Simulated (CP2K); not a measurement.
MoW:

```
W Mo
1.0
     2.73610    0.00000    0.00000
    -0.91296    2.57929    0.00000
     0.00000    0.00000    4.48659
W Mo
1 1
Direct
  0.50000 0.50000 0.50000
  0.00000 0.00000 0.00000
```

The cell comes from a database or a generator and needn't be the stable form of this composition.

Base run:

```yaml
Program: CP2K 2026.2
Functional: PBE
Potentials_or_basis: POTENTIAL_UZH W GTH-SCAN-q14, Mo GTH-SCAN-q14; DZVP-MOLOPT-SR-GTH basis
Density_cutoff: 6123 eV
k_mesh: 10 × 10 × 6
Occupations: fermi-dirac, width 0.05 eV
Spin: no spin polarisation
```

Its results: band gap on the k mesh none (metal or under the smearing width); pressure -0.2 GPa.

Q: After a change of settings the same cell gave: band gap on the k mesh none (metal or under the smearing width); pressure -11.2 GPa. Which change was it?
A. potentials or basis from POTENTIAL_UZH W GTH-SCAN-q14, Mo GTH-SCAN-q14; DZVP-MOLOPT-SR-GTH basis to POTENTIAL_UZH W GTH-PBE0-q14, Mo GTH-PBE0-q14; DZVP-MOLOPT-SR-GTH basis; potentials from W GTH-SCAN-q14 of POTENTIAL_UZH, Mo GTH-SCAN-q14 of POTENTIAL_UZH to W GTH-PBE0-q14 of POTENTIAL_UZH, Mo GTH-PBE0-q14 of POTENTIAL_UZH
B. potentials or basis from POTENTIAL_UZH W GTH-SCAN-q14, Mo GTH-SCAN-q14; DZVP-MOLOPT-SR-GTH basis to GTH_POTENTIALS W GTH-PBE-q14, Mo GTH-PBE-q14; DZVP-MOLOPT-SR-GTH basis; potentials from W GTH-SCAN-q14 of POTENTIAL_UZH, Mo GTH-SCAN-q14 of POTENTIAL_UZH to W GTH-PBE-q14 of GTH_POTENTIALS, Mo GTH-PBE-q14 of GTH_POTENTIALS
C. potentials or basis from POTENTIAL_UZH W GTH-SCAN-q14, Mo GTH-SCAN-q14; DZVP-MOLOPT-SR-GTH basis to GTH_POTENTIALS W GTH-PADE-q14, Mo GTH-PADE-q14; DZVP-MOLOPT-SR-GTH basis; potentials from W GTH-SCAN-q14 of POTENTIAL_UZH, Mo GTH-SCAN-q14 of POTENTIAL_UZH to W GTH-PADE-q14 of GTH_POTENTIALS, Mo GTH-PADE-q14 of GTH_POTENTIALS
D. potentials or basis from POTENTIAL_UZH W GTH-SCAN-q14, Mo GTH-SCAN-q14; DZVP-MOLOPT-SR-GTH basis to GTH_POTENTIALS W GTH-BLYP-q14, Mo GTH-BLYP-q14; DZVP-MOLOPT-SR-GTH basis; potentials from W GTH-SCAN-q14 of POTENTIAL_UZH, Mo GTH-SCAN-q14 of POTENTIAL_UZH to W GTH-BLYP-q14 of GTH_POTENTIALS, Mo GTH-BLYP-q14 of GTH_POTENTIALS

A: C.

Caveats: the potentials were made for another functional, which shifts forces and pressure; the basis of atomic orbitals isn't converged, which shifts pressures, moduli and gaps.

Timing: 5 timed runs behind this (inputs of 2 atoms) took 2.3 to 2.8 min of wall time each (median 2.5 min), on one thread of Arm Neoverse V1. Launch command: `OMP_NUM_THREADS=1 cp2k.psmp -i mow_charges.inp -o mow_charges.out`. The hosts were shared with other jobs.
